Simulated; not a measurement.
Course of a relaxation: Ga2AsP

A trial structure of Ga2AsP was built thus: random cell by space group and Wyckoff sites (P-6m2, No. 187). Lengths were set from tabulated atomic sizes, so they are only a guess.

```
Ga P As
1.0
     3.43932    0.00000    0.00000
    -1.71966    2.97854    0.00000
     0.00000    0.00000    8.71229
Ga P As
2 1 1
Direct
  0.66667 0.33333 0.80154
  0.66667 0.33333 0.19846
  0.00000 0.00000 0.50000
  0.66667 0.33333 0.00000
```

The calculation used an electronic-structure code, DFT PBE, scalar-relativistic, plane waves, PAW. Cutoff 420 eV, Gaussian smearing, Γ-centred meshes. Cell and atoms relax first on a coarse mesh and then on a finer one. In between, the cell is made exact in the group found at 0.06 Å. In metals the finer mesh still leaves noise of several meV/atom or more. The steps can't lower the symmetry of their start. No spin polarisation.

Steps on the 6×6×2 mesh (4 atoms, 9 steps). The free energy counts from the last step; the plane-wave basis is renewed at times, which shifts energy and pressure.

| step | ΔF (meV/atom) | V (Å³/atom) | P (GPa) | largest force component (eV/Å) |
| --- | --- | --- | --- | --- |
| 1 | 3111.4 | 22.31 | 40.35 | 23.427 |
| 2 | 1325.6 | 22.80 | 11.64 | 9.056 |
| 3 | 677.3 | 20.86 | 4.94 | 5.165 |
| 4 | 214.1 | 19.24 | 0.71 | 2.197 |
| 5 | 37.1 | 17.70 | 2.47 | 0.958 |
| 6 | 3.8 | 18.20 | -0.24 | 0.295 |
| 7 | 0.3 | 18.09 | -0.18 | 0.045 |
| 8 | 0.2 | 18.05 | -0.01 | 0.001 |
| 9 | 0.0 | 18.05 | 0.04 | 0.003 |

Steps on the 18×18×6 mesh (4 atoms, 8 steps). The free energy counts from the last step; the plane-wave basis is renewed at times, which shifts energy and pressure.

```tsv
step	ΔF (meV/atom)	V (Å³/atom)	P (GPa)	largest force component (eV/Å)
1	11.5	18.05	0.11	0.138
2	3.6	17.89	0.76	0.098
3	2.1	18.32	-0.94	0.072
4	0.4	18.07	-0.05	0.042
5	0.2	18.00	0.30	0.023
6	0.1	18.07	-0.01	0.007
7	0.0	18.07	0.00	0.001
8	0.0	18.07	0.01	0.000
```

The relaxed structure:

Space group P-6m2 (No. 187). a = 2.852 Å, b = 2.852 Å, c = 10.262 Å, α = 90.00°, β = 90.00°, γ = 120.00°
| atom | site | symmetry | x | y | z |
| --- | --- | --- | --- | --- | --- |
| Ga | 2i | 3m. | 0.6667 | 0.3333 | 0.7322 |
| P | 1b | -6m2 | 0.0000 | 0.0000 | 0.5000 |
| As | 1e | -6m2 | 0.6667 | 0.3333 | 0.0000 |

The symmetry stays P-6m2 (No. 187). The volume per atom shrinks by 19.0 %, from 22.3 to 18.1 Å³. The shortest distance goes from 1.73 Å (Ga–As) to 2.75 Å (Ga–As). The ratio c/a of the conventional cell changes by a factor of 1.42. The energy falls by about 3.1 eV/atom (the start's value is from the coarse mesh). Around Ga lie 1 As at 2.75 Å, 6 Ga at 2.85 Å and 3 P at 2.90 Å; around P lie 6 P at 2.85 Å and 6 Ga at 2.90 Å; As has 2 Ga at 2.75 Å and 6 As at 2.85 Å.

- Volume per atom: 18.07 Å³
- Density: 5.64 g/cm³
- Formation energy: +0.26 eV/atom
- Gap on the 18×18×6 mesh of the 4-atom cell: 0 eV (a metal)

Formation energies are uncorrected and refer to the elements' standard structures at the same level. The references include black phosphorus.

The last run used Gaussian smearing of 0.10 eV. The reference forms of As and P are held partly by dispersion forces, which this level lacks. A structure relaxed within its symmetry needn't be a true minimum. In all, the 3 runs took 4.5 min on 1 thread of Intel(R) Xeon(R) Platinum 8259CL CPU @ 2.50GHz (Skylake/Cascade Lake), on a shared host. Another cell of Ga2AsP relaxed alike, in R3m (a Materials Project cell), lies 0.65 eV/atom lower, so this cell isn't the stable form at this level.
